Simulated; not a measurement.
## What settings do to one calculation: Ta started on a Si site next to a Si vacancy in α-quartz SiO2, 17 atoms, charge 0

unnamed code (PAW, plane waves), atoms fixed. The base input:

```yaml
crystal:
  lattice:
    - [9.901639, 0.000000, 0.000000]
    - [-2.475410, 4.287535, 0.000000]
    - [0.000000, 0.000000, 5.442940]
  atoms:
    - { symbol: Si, position: [0.734722, 0.006253, 0.332365] }
    - { symbol: Si, position: [0.997920, 0.466504, 0.672751] }
    - { symbol: Si, position: [0.264044, 0.523274, 0.999359] }
    - { symbol: Si, position: [0.761135, 0.524178, 0.996116] }
    - { symbol: Ta, position: [0.502200, 0.472280, 0.666219], spin: 0.125 }
    - { symbol: O, position: [0.206108, 0.262380, 0.220240], spin: 0.125 }
    - { symbol: O, position: [0.708376, 0.258992, 0.221586] }
    - { symbol: O, position: [0.363608, 0.142449, 0.547736], spin: 0.125 }
    - { symbol: O, position: [0.867895, 0.141688, 0.545778] }
    - { symbol: O, position: [0.425365, 0.588241, 0.886590], spin: 0.125 }
    - { symbol: O, position: [0.930498, 0.588828, 0.878433] }
    - { symbol: O, position: [0.129291, 0.412330, 0.780612] }
    - { symbol: O, position: [0.630217, 0.405752, 0.779141], spin: 0.125 }
    - { symbol: O, position: [0.073848, 0.734267, 0.454869], spin: 0.125 }
    - { symbol: O, position: [0.578262, 0.742536, 0.453674], spin: 0.125 }
    - { symbol: O, position: [0.294903, 0.856120, 0.126406], spin: 0.125 }
    - { symbol: O, position: [0.795915, 0.856746, 0.120973] }
kpoints:
  mp_grid: { grid: [2, 2, 2], shift: [0.5, 0.5, 0.5] }
hamiltonian:
  xc: pbesol
magnetization:
  spin_polarized: true
scf:
  occupations: { method: fermi_dirac, width: 0.01 }
output:
  forces: true
  eigenvalues: true
  stress: true
  populations: true
  write_density: true
  write_potential: true
  elf: true
  volumetric_format: npy
```

Command:

```sh
dft run in.yaml --threads 8 --pin off --max-ram 13300MiB --runs-dir r --events-out ev --progress --plain
```

It converged in 18 iterations and 6.8 s of wall time on 8 threads of a Neoverse-V1 processor, on a host shared with other runs; peak host memory 0.9 GiB; largest force component 18.76 eV/Å, pressure 24.02 GPa. The cutoff was the default, 420 eV. The base isn't a converged reference: it has few k points, and its atoms are unrelaxed, some of them close together. Each run below changes the keys shown and caps the iterations.

```csv
run,changed,ending,iterations,free energy less the base (meV per atom),rms change of forces (eV/Å),change of pressure (GPa),"wall time (s, shared host)"
1,"xc rpbe, max_iter 50",converged,27,other zero,0.336,6.65,8 CPU
2,"xc r2scan, max_iter 50",converged,49,other zero,0.555,-0.38,50 CPU
3,"occupations gaussian, max_iter 80, k points a 1×1×2 mesh centred on Γ",converged,18,13.0,0.371,-0.02,2.4 CPU
4,"n_extra_bands 0, mixing algorithm broyden, max_iter 50",refused,–,–,–,–,–
5,"accuracy low (cutoff and grids as in the base), initial_magnetization 8, dr2_threshold 1e-05, max_iter 100",converged,14,0.0,0.001,0.00,6.4 CPU
6,"dispersion rvv10, max_iter 70",refused,–,–,–,–,–
```

«Other zero»: another functional, charge or dispersion term moves the zero of energy, so the difference says nothing of accuracy.

Q: Which changes leave the result alone, and which of the same physical model moves the forces most?

A: The forces move by under 0.002 eV/Å in run 5. Run 3 (occupations gaussian, max_iter 80, k points a 1×1×2 mesh centred on Γ) moves them most among the runs with the same functional, charge and dispersion term, by 0.371 eV/Å.

Q: Why did some runs give no result?

A: - run 4: inconsistent input (scf.n_extra_bands, scf.occupations.method): n_bands = 51 leaves no empty band above the 51 bands per channel that the deck's 101 electrons occupy, and the occupations search for the Fermi level (a smearing at a finite width, or …
- run 6: inconsistent input (hamiltonian.dispersion, hamiltonian.xc): `dispersion: rvv10` has no transferable b for PBE exchange — Sabatini et al. (2013) fitted b=6.3 to rPW86, and the PBE refits of Peng & Perdew (2017) are task-dependent (b=6.6 S22 / b=10.0 layered). …
